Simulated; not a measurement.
# InRh: course of a relaxation

Level of theory: DFT PBE, scalar-relativistic, plane waves, PAW. (420 eV cutoff, 14×14×14 k-mesh, Gaussian smearing of 0.10 eV, no spin polarisation)

What was changed in YRh: Y → In on all its sites, cell and atoms relaxed.

Input:

```yaml
crystal:
  lattice:
    - [3.2336910094, 0.0, 0.0]
    - [0.0, 3.2336910094, 0.0]
    - [0.0, 0.0, 3.2336910094]
  atoms:
    - { symbol: In, position: [0.5, 0.5, 0.5] }
    - { symbol: Rh, position: [0.0, 0.0, 0.0] }
basis:
  ecutwfc: 420
kpoints:
  mp_grid: { grid: [14, 14, 14] }
hamiltonian:
  xc: pbe
scf:
  occupations: { method: gaussian, width: 0.1 }
output:
  forces: true
  stress: true
  eigenvalues: true
relax:
  adjacent_minimum: "off"
  f_tol: 0.01
  max_steps: 60
  cell: { stress_tol: 0.1 }
```

F is the free energy. Steps run on the plane waves of an earlier cell, but the last one, and at times one on the way, on a freshly chosen basis, so a repeated geometry can differ a little in energy.

Steps:

```csv
step,F − F(1) (eV),largest force component (eV/Å),V (Å³/atom),P (GPa)
1,0.0000,0.000,16.907,0.47
2,0.0003,0.000,17.039,-0.70
3,-0.0001,0.000,16.960,0.00
4,-0.0002,0.000,16.960,-0.01
```

Relaxed structure:

```xyz
2
Lattice="3.2371 0.0000 0.0000 0.0000 3.2371 0.0000 0.0000 0.0000 3.2371" Properties=species:S:1:pos:R:3 pbc="T T T"
In    1.6185    1.6185    1.6185
Rh    0.0000    0.0000    0.0000
```

The structure is cubic, space group Pm-3m (No. 221). Conventional cell: a = 3.237 Å, b = 3.237 Å, c = 3.237 Å, α = 90.00°, β = 90.00°, γ = 90.00°. Around In (site symmetry m-3m) lie 8 Rh at 2.80 Å. Around Rh (site symmetry m-3m) lie 8 In at 2.80 Å.

The run converged. The run took about 17 core-seconds.